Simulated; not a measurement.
## SnPt: all-electron results

```
Sn Pt
1.0
     4.10140    0.00000    0.00000
    -2.05070    3.55192    0.00000
     0.00000    0.00000    5.44050
Sn Pt
2 2
Direct
  0.33333 0.66667 0.25000
  0.66667 0.33333 0.75000
  0.00000 0.00000 0.00000
  0.00000 0.00000 0.50000
```

Atom numbers follow the list: Sn1, Sn2, Pt3, Pt4.

The geometry is COD entry 1537667, unchecked; take it as a test cell.

No spin–orbit coupling, which matters for the heavy atoms here.

Levels of theory: DFT, PBE, all-electron LAPW, scalar-relativistic; DFT, PBE, PAW with the program's default frozen-core files, scalar-relativistic.

For LAPW: a Γ-centred 9×9×6 k mesh, Fermi–Dirac smearing of 0.08 eV, basis error target 0.5 meV/atom, no spin polarisation. PAW takes a cutoff of 420 eV at this cell. The runs share mesh, smearing and spin set-up. Values come from LAPW unless marked.

```yaml
Pressure_at_this_cell: 7.73 GPa
Band_gap: "none: bands cross the Fermi level, a metal"
Stress_xx_yy_zz_compression_positive: 7.76, 7.76, 7.66 GPa
Density_of_states_at_the_Fermi_level_0.2_eV_bin: 1.46 states/eV per cell
Löwdin_charges_with_0.26_e_of_the_cell_spilling_out_of_the_atomic_basis_so_their_sizes_and_signs_hang_on_that_basis: Sn1 -0.09, Pt3 0.22 e
Bader_charges_from_the_PAW_run: Sn1 +0.90, Pt3 -0.90 e
Volume_per_atom: 19.81 Å³
```

Of two timed runs behind this (inputs of 4 atoms), the shorter needed 44 s of wall time and the longer 3.2 min, on one thread of Arm Neoverse V1. Launch command: `dft run input.yaml --threads 1 --pin off --max-ram 3072MiB --backend cpu --events-out ev --progress --plain --runs-dir out`. The hosts were shared, so the times are rough. The program was a development build.
